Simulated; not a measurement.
# BiTe3 (R3m): a series of runs

Runs on BiTe3. Level: PBEsol. Tasks: single point.

Everything below comes from runs of the program. Logs are shortened: lines on timing, memory, paths and dates and some standing lists are left out, and cuts for length are marked.

## Step 1: The crystal as given

Symmetry: R3m, No. 160, trigonal system. The conventional cell has a = 4.317 Å, b = 4.317 Å, c = 24.875 Å, α = 90.00°, β = 90.00°, γ = 120.00°. Bi (site symmetry 3m) is surrounded by 6 Te at 3.18 to 3.22 Å. Te (site symmetry 3m) is surrounded by 3 Bi at 3.18 Å and 3 Te at 3.27 Å. Te (site symmetry 3m) has 3 Bi at 3.22 Å and 3 Te at 3.30 Å as nearest neighbours. Around Te (site symmetry 3m) lie 6 Te at 3.27 to 3.30 Å.

The cell comes from a database or a generator and needn't be the stable form of this composition.

## Step 2: Single point, PBEsol, 31.45 Å³/atom (volume scaled by 0.94)

input.yaml

```yaml
crystal:
  lattice:
    - [2.114337863, 1.2207135343, 8.122266065]
    - [-2.114337863, 1.2207135343, 8.122266065]
    - [0.0, -2.4414270687, 8.122266065]
  atoms:
    - { symbol: Bi, position: [0.607435, 0.607435, 0.607435] }
    - { symbol: Te, position: [0.19482, 0.19482, 0.19482] }
    - { symbol: Te, position: [0.022723, 0.022723, 0.022723] }
    - { symbol: Te, position: [0.776523, 0.776523, 0.776523] }
kpoints:
  mp_grid: { grid: [7, 7, 7] }
scf:
  occupations: { method: fermi_dirac, width: 0.05 }
hamiltonian:
  xc: pbesol
  pseudopotentials: { kind: all_electron, lapw: { basis_error: 0.001 } }
output:
  forces: true
  stress: true
  eigenvalues: true
```

Potentials or basis: all-electron LAPW, scalar-relativistic.

The run is started by

```bash
dft run input.yaml --threads 2 --pin off --max-ram 8192MiB --backend cpu --events-out ev --progress --plain --runs-dir out
```

The program printed:

```text
Warning: RAYON_NUM_THREADS=2 ignored (pool sized by the plan → 2); use --threads N
LAPW: plane waves up to 7.177 Å⁻¹, error target 1.0e-3 eV per atom; small_component_spin mean_spin; Te in spheres of 1.528 Å, 24 of its electrons in bands, Dirac shells []; Bi in spheres of 1.586 Å, 37 of its electrons in bands, Dirac shells [] (how accurate: hamiltonian.pseudopotentials.lapw.basis_error, Limitations)
Engine: dft, aarch64-unknown-linux-gnu
Pseudopotentials: kind: all_electron
Pseudopotential: Bi, LAPW, valence charge 37, lapw/all_electron/scalar/gaussian/Bi, Koelling and Harmon's equation, gaussian nucleus
Pseudopotential: Te, LAPW, valence charge 24, lapw/all_electron/scalar/gaussian/Te, Koelling and Harmon's equation, gaussian nucleus
Functional definition: PBEsol
  exchange = pbesol_x
  correlation = pbesol_c
Crystal: 4 atoms, lattice volume = 125.781 Å³
Basis set: ecut = 196.23361457698363 eV, 793 PW (Γ), FFT grids on a1−a3, a2−a3, a3, exchange–correlation at level 2
Bands: 66, of which v1, the nominal top of the filled ones, is band 55 counted from 1 (54 counted from 0)
Symmetry: 6 space group operations
Space group: R3m (ITA 160), of the structure as read, at distance tolerance 5.0e-5 Å
k-points: 44 of 343 (time reversal used)
Non-local potential: Bi, projectors of the file, none
Non-local potential: Te, projectors of the file, none
Initial density: superposition of atomic densities (chi_scale 0.1, normalization cell, long waves kept (reshape's long-wave potential 0.12 eV rms))
Initial wavefunctions: plane waves of lowest kinetic energy (no species holds an atomic orbital)
Functional: x = pbesol(κ = 0.804, μ = 0.12345679012345678), c = pbesol(β = 0.046)
iter 1 solved again at ethr=1.27e-4 eV; its pass at ethr=1.00e-1 eV (dr2=1.39e-1 eV) is discarded
SCF iter   1: F=—  HF=-1139969.197290 eV  |F-HF|=—  |Δ(HF+E_count)|=         —  Δρ=8.77e-3  dr2=1.39e-1  ethr=1.27e-4  ⟨swp⟩=3.0  Hψ=18717  notcnv=0
preconditioner: auto → LDOS  [metal: Δε(μ)=0.037 eV  Ē_g=10.682 eV  σ=0.050 eV  W_gap=0.18  n_scr=36 (ndim 8)  ℏωp=15.9 eV  f_vac=0.065  D(μ)=2.81/eV (n_scr^D=22)  β→1.0]
iter 2 solved again at ethr=2.19e-6 eV; its pass at ethr=1.27e-4 eV (dr2=2.39e-3 eV) is discarded
SCF iter   2: F=—  HF=-1139969.171964 eV  |F-HF|=—  |Δ(HF+E_count)|=   2.53e-2  Δρ=1.39e-3  dr2=2.40e-3  ethr=2.19e-6  ⟨swp⟩=2.0  Hψ=14942  notcnv=0
SCF iter   3: F=—  HF=-1139969.170411 eV  |F-HF|=—  |Δ(HF+E_count)|=   1.55e-3  Δρ=5.89e-4  dr2=9.50e-4  ethr=2.19e-6  ⟨swp⟩=3.0  Hψ=8919  notcnv=0
SCF iter   4: F=—  HF=-1139969.167942 eV  |F-HF|=—  |Δ(HF+E_count)|=   2.47e-3  Δρ=1.96e-4  dr2=6.16e-5  ethr=8.71e-7  ⟨swp⟩=2.0  Hψ=8552  notcnv=0
SCF iter   5: F=—  HF=-1139969.167814 eV  |F-HF|=—  |Δ(HF+E_count)|=   1.28e-4  Δρ=5.68e-5  dr2=9.57e-6  ethr=5.65e-8  ⟨swp⟩=3.0  Hψ=8685  notcnv=0
SCF iter   6: F=—  HF=-1139969.167808 eV  |F-HF|=—  |Δ(HF+E_count)|=   6.35e-6  Δρ=1.45e-5  dr2=7.69e-7  ethr=8.78e-9  ⟨swp⟩=2.0  Hψ=8552  notcnv=0
SCF iter   7: F=-1139969.167807 eV  HF=-1139969.167807 eV  |F-HF|=7.71e-8  |Δ(HF+E_count)|=   4.44e-7  Δρ=4.85e-6  dr2=9.33e-8  ethr=7.06e-10  ⟨swp⟩=2.0  Hψ=8552  notcnv=0
SCF 1 converged in 7 iterations: F = -1139969.167807 eV  dr2 = 9.33e-8
SCF converged after 7 iterations
Free energy (F): -1139969.167807 eV
Harris-Foulkes:  -1139969.167807 eV  (|F-HF|=7.71e-8)
Internal energy: -1139969.144328 eV  (E = F + TS)
E sigma→0 (E₀):  -1139969.156068 eV
Entropy (-TS):   -0.023479 eV (-5.870 meV/atom)
Fermi energy:    12.818569 eV
--- Per-component energies (eV) ---
  E_band       = -5950.145847
  E_kinetic    = 1263260.970743
  E_xc         = -24784.740841
  E_electrostatic = -2378445.374230  (all electrons and nuclei)
  E_smearing   = -0.023479  (= −TS)
  E_closure    = 0.000000  (closes the sum)
  E_atoms      = -1139954.480595  (free atoms, spherical and without spin; not in F)
  Σ components = -1139969.167807   (vs F -1139969.167807, Δ=0.00e0)
  Basis errors (estimates in eV, not in F): energy 3.9e-4 per atom: plane waves 3.4e-4 (1.9e-4 summed), levels above the bands 4.1e-66, relativity 6.3e-9, radial functions 5.4e-5, core shells 1.2e-8; eigenvalues (radial functions only) 6.1e-7; not estimated: angular momenta, meshes, grids; target (lapw.basis_error) 1.0e-3; muffin-tin radii Te 1.528 Å, Bi 1.586 Å
--- Forces (eV/Å), atoms counted from 1 ---
  atom   1  Bi     0.00000000     0.00000000    -0.03112822
  atom   2  Te     0.00000000     0.00000000    -0.01424851
  atom   3  Te     0.00000000    -0.00000000     0.07124658
  atom   4  Te    -0.00000000     0.00000000    -0.02588026
  max |Σ_I F_I| component: 1.04e-5 eV/Å
--- Stress (GPa, compression-positive) ---
        0.353138       0.000000       0.000000
        0.000000       0.353138      -0.000000
        0.000000      -0.000000       0.920276
  P = ⅓ Tr σ = 0.5422 GPa (5.422 kbar)
--- Band table (eV; the first three rows and the last of 44) ---
  k-point 0: bands = ["-146.8504", "-146.7925", "-146.7793", "-140.6053", "-135.7546", "-135.7530", "-135.7530", "-135.7499", "-135.7499", "-135.7482", "-135.7478", "-96.9729", "-96.9441", "-96.9441", "-96.9283", "-96.9187", "-96.8836", "-96.8836", "-96.8577", "-96.8577", "-78.8148", "-78.8099", "-78.8099", "-24.4086", "-24.4033", "-24.4033", "-24.3782", "-24.3782", "-24.3580", "-24.3483", "-24.3483", "-24.3450", "-24.3253", "-24.3253", "-24.3039", "-24.3039", "-24.2698", "-24.2698", "-10.2166", "-10.2166", "-10.2114", "-10.1990", "-10.1990", "-1.0392", "0.9120", "1.0817", "4.7186", "9.0845", "10.5644", "10.5644", "11.7016", "11.7016", "11.9354", "12.3388", "12.3388", "12.4072", "14.3656", "14.3656", "15.5161", "16.1673", "18.4123", "18.9104", "18.9104", "19.5005", "19.5418", "19.5418"]
  k-point 1: bands = ["-146.8504", "-146.7925", "-146.7793", "-140.6053", "-135.7546", "-135.7530", "-135.7530", "-135.7499", "-135.7499", "-135.7482", "-135.7478", "-96.9729", "-96.9441", "-96.9441", "-96.9283", "-96.9187", "-96.8836", "-96.8836", "-96.8577", "-96.8577", "-78.8148", "-78.8099", "-78.8099", "-24.4083", "-24.4034", "-24.4027", "-24.3779", "-24.3776", "-24.3577", "-24.3486", "-24.3476", "-24.3454", "-24.3255", "-24.3245", "-24.3052", "-24.3041", "-24.2702", "-24.2696", "-10.2195", "-10.2150", "-10.2093", "-10.1997", "-10.1970", "-0.8460", "0.9336", "1.3294", "4.3552", "9.2014", "9.9530", "10.2146", "10.2796", "10.7119", "11.1324", "12.7383", "13.1323", "13.6121", "14.6935", "14.6948", "15.0317", "16.6843", "17.5368", "19.0462", "19.0624", "19.5961", "19.6266", "20.1034"]
  k-point 2: bands = ["-146.8504", "-146.7925", "-146.7793", "-140.6053", "-135.7546", "-135.7530", "-135.7530", "-135.7499", "-135.7499", "-135.7482", "-135.7478", "-96.9729", "-96.9441", "-96.9441", "-96.9283", "-96.9187", "-96.8836", "-96.8836", "-96.8577", "-96.8577", "-78.8148", "-78.8099", "-78.8099", "-24.4077", "-24.4037", "-24.4014", "-24.3771", "-24.3761", "-24.3563", "-24.3493", "-24.3472", "-24.3450", "-24.3259", "-24.3225", "-24.3083", "-24.3048", "-24.2710", "-24.2693", "-10.2267", "-10.2134", "-10.2071", "-10.1984", "-10.1907", "-0.2859", "1.1102", "1.8194", "3.4410", "8.1398", "8.7401", "9.8387", "9.8425", "10.3586", "10.4327", "12.4521", "13.1724", "13.2334", "14.8750", "15.1691", "15.4485", "16.5371", "18.5694", "18.8399", "19.9265", "19.9929", "20.3835", "20.8424"]
  k-point 43: bands = ["-146.8504", "-146.7925", "-146.7793", "-140.6053", "-135.7546", "-135.7530", "-135.7530", "-135.7499", "-135.7499", "-135.7482", "-135.7478", "-96.9729", "-96.9441", "-96.9441", "-96.9283", "-96.9187", "-96.8836", "-96.8836", "-96.8577", "-96.8577", "-78.8148", "-78.8099", "-78.8099", "-24.4083", "-24.4034", "-24.4027", "-24.3779", "-24.3776", "-24.3577", "-24.3487", "-24.3476", "-24.3453", "-24.3255", "-24.3245", "-24.3052", "-24.3041", "-24.2702", "-24.2696", "-10.2195", "-10.2150", "-10.2093", "-10.1997", "-10.1970", "-0.4923", "-0.1611", "2.8699", "3.4452", "9.0532", "9.3015", "10.2944", "11.0015", "11.0671", "11.8646", "12.3156", "12.8416", "12.9173", "14.4957", "14.9394", "15.4473", "17.3207", "18.1347", "18.3204", "18.9482", "19.0421", "19.5496", "20.2565"]
```

Wall time 62 s (2 threads of Arm Neoverse V1, shared host); peak memory 0.63 GiB.

What came out:

| Property | Result |
| --- | --- |
| Free energy | -1139969.1678 eV |
| Pressure | 0.5 GPa |
| Largest force | 0.071 eV/Å |
| Band gap on the k mesh | none (metal or under the smearing width) |

Caveat: spin-orbit coupling is left out, which moves the levels of the heavy elements.

## Step 3: Single point, PBEsol, 32.11 Å³/atom (volume scaled by 0.96)

Changes to input.yaml since step 2:

```diff
@@ -2,5 +2,5 @@
   lattice:
-    - [2.114337863, 1.2207135343, 8.122266065]
-    - [-2.114337863, 1.2207135343, 8.122266065]
-    - [0.0, -2.4414270687, 8.122266065]
+    - [2.1292280568, 1.2293103918, 8.1794670064]
+    - [-2.1292280568, 1.2293103918, 8.1794670064]
+    - [0.0, -2.4586207835, 8.1794670064]
   atoms:
```

Potentials or basis: all-electron LAPW, scalar-relativistic.

The run is started by

```bash
dft run input.yaml --threads 2 --pin off --max-ram 8192MiB --backend cpu --events-out ev --progress --plain --runs-dir out
```

It took 65 s on 2 threads of Arm Neoverse V1, shared host; peak memory 0.63 GiB.

It converged, with:

* Free energy: -1139969.1671 eV
* Pressure: -0.6 GPa
* Largest force: 0.035 eV/Å
* Band gap on the k mesh: none (metal or under the smearing width)

Caveat: spin-orbit coupling is left out, which moves the levels of the heavy elements.

## Step 4: Single point, PBEsol, 32.78 Å³/atom (volume scaled by 0.98)

Changes to input.yaml since step 3:

```diff
@@ -2,5 +2,5 @@
   lattice:
-    - [2.1292280568, 1.2293103918, 8.1794670064]
-    - [-2.1292280568, 1.2293103918, 8.1794670064]
-    - [0.0, -2.4586207835, 8.1794670064]
+    - [2.1439128523, 1.2377886624, 8.2358789063]
+    - [-2.1439128523, 1.2377886624, 8.2358789063]
+    - [0.0, -2.4755773248, 8.2358789063]
   atoms:
```

The run is started by

```bash
dft run input.yaml --threads 2 --pin off --max-ram 8192MiB --backend cpu --events-out ev --progress --plain --runs-dir out
```

Wall time 66 s (2 threads of Arm Neoverse V1, shared host); peak memory 0.62 GiB.

Results (log left out):

- Free energy: -1139969.1484 eV
- Pressure: -1.6 GPa
- Largest force: 0.051 eV/Å
- Band gap on the k mesh: none (metal or under the smearing width)

Caveat: spin-orbit coupling is left out, which moves the levels of the heavy elements.

## Step 5: Single point, PBEsol, 33.45 Å³/atom

Changes to input.yaml since step 4:

```diff
@@ -2,5 +2,5 @@
   lattice:
-    - [2.1439128523, 1.2377886624, 8.2358789063]
-    - [-2.1439128523, 1.2377886624, 8.2358789063]
-    - [0.0, -2.4755773248, 8.2358789063]
+    - [2.1583991894, 1.246152353, 8.2915284248]
+    - [-2.1583991894, 1.246152353, 8.2915284248]
+    - [0.0, -2.492304706, 8.2915284248]
   atoms:
```

The run is started by

```bash
dft run input.yaml --threads 2 --pin off --max-ram 8192MiB --backend cpu --events-out ev --progress --plain --runs-dir out
```

Run time: 67 s. Hardware: 2 threads of Arm Neoverse V1, shared host; peak memory 0.61 GiB.

Results (log left out):

| Quantity | Value |
| --- | --- |
| Free energy | -1139969.1138 eV |
| Pressure | -2.5 GPa |
| Largest force | 0.081 eV/Å |
| Band gap on the k mesh | none (metal or under the smearing width) |

Caveat: spin-orbit coupling is left out, which moves the levels of the heavy elements.

## Step 6: Single point, PBEsol, 34.12 Å³/atom (volume scaled by 1.02)

Changes to input.yaml since step 5:

```diff
@@ -2,5 +2,5 @@
   lattice:
-    - [2.1583991894, 1.246152353, 8.2915284248]
-    - [-2.1583991894, 1.246152353, 8.2915284248]
-    - [0.0, -2.492304706, 8.2915284248]
+    - [2.1726936403, 1.2544052581, 8.3464408094]
+    - [-2.1726936403, 1.2544052581, 8.3464408094]
+    - [0.0, -2.5088105162, 8.3464408094]
   atoms:
```

Potentials or basis: all-electron LAPW, scalar-relativistic.

The run is started by

```bash
dft run input.yaml --threads 2 --pin off --max-ram 8192MiB --backend cpu --events-out ev --progress --plain --runs-dir out
```

Wall time 68 s (2 threads of Arm Neoverse V1, shared host); peak memory 0.61 GiB.

Results (log left out):

```yaml
Free_energy: -1139969.0650 eV
Pressure: -3.3 GPa
Largest_force: 0.108 eV/Å
Band_gap_on_the_k_mesh: none (metal or under the smearing width)
```

Caveat: spin-orbit coupling is left out, which moves the levels of the heavy elements.

## Step 7: Single point, PBEsol, 34.79 Å³/atom (volume scaled by 1.04)

Changes to input.yaml since step 6:

```diff
@@ -2,5 +2,5 @@
   lattice:
-    - [2.1726936403, 1.2544052581, 8.3464408094]
-    - [-2.1726936403, 1.2544052581, 8.3464408094]
-    - [0.0, -2.5088105162, 8.3464408094]
+    - [2.1868024359, 1.262550975, 8.4006399956]
+    - [-2.1868024359, 1.262550975, 8.4006399956]
+    - [0.0, -2.5251019501, 8.4006399956]
   atoms:
```

The run is started by

```bash
dft run input.yaml --threads 2 --pin off --max-ram 8192MiB --backend cpu --events-out ev --progress --plain --runs-dir out
```

It took 68 s on 2 threads of Arm Neoverse V1, shared host; peak memory 0.61 GiB.

The run converged. Its results:

```
Free energy            : -1139969.0037 eV
Pressure               : -4.0 GPa
Largest force          : 0.134 eV/Å
Band gap on the k mesh : none (metal or under the smearing width)
```

Caveat: spin-orbit coupling is left out, which moves the levels of the heavy elements.

## Step 8: Single point, PBEsol, 35.46 Å³/atom (volume scaled by 1.06)

Changes to input.yaml since step 7:

```diff
@@ -2,5 +2,5 @@
   lattice:
-    - [2.1868024359, 1.262550975, 8.4006399956]
-    - [-2.1868024359, 1.262550975, 8.4006399956]
-    - [0.0, -2.5251019501, 8.4006399956]
+    - [2.2007314894, 1.2705929178, 8.4541486994]
+    - [-2.2007314894, 1.2705929178, 8.4541486994]
+    - [0.0, -2.5411858356, 8.4541486994]
   atoms:
```

The run is started by

```bash
dft run input.yaml --threads 2 --pin off --max-ram 8192MiB --backend cpu --events-out ev --progress --plain --runs-dir out
```

Wall time 68 s (2 threads of Arm Neoverse V1, shared host); peak memory 0.61 GiB.

Results (log left out):

```
Free energy            : -1139968.9313 eV
Pressure               : -4.6 GPa
Largest force          : 0.158 eV/Å
Band gap on the k mesh : none (metal or under the smearing width)
```

Caveat: spin-orbit coupling is left out, which moves the levels of the heavy elements.

## Step 9: For comparison

An earlier run on the cell as given: functional PBEsol; potentials or basis all-electron LAPW, scalar-relativistic; cutoff 186 eV (chosen from the basis error); basis error allowed 0.001 eV/atom; k mesh 7 × 7 × 7; occupations fermi-dirac, width 0.05 eV; no spin polarisation.

- Pressure: -2.5 GPa
- Largest force: 0.081 eV/Å
- Band gap on the k mesh: none (metal or under the smearing width)
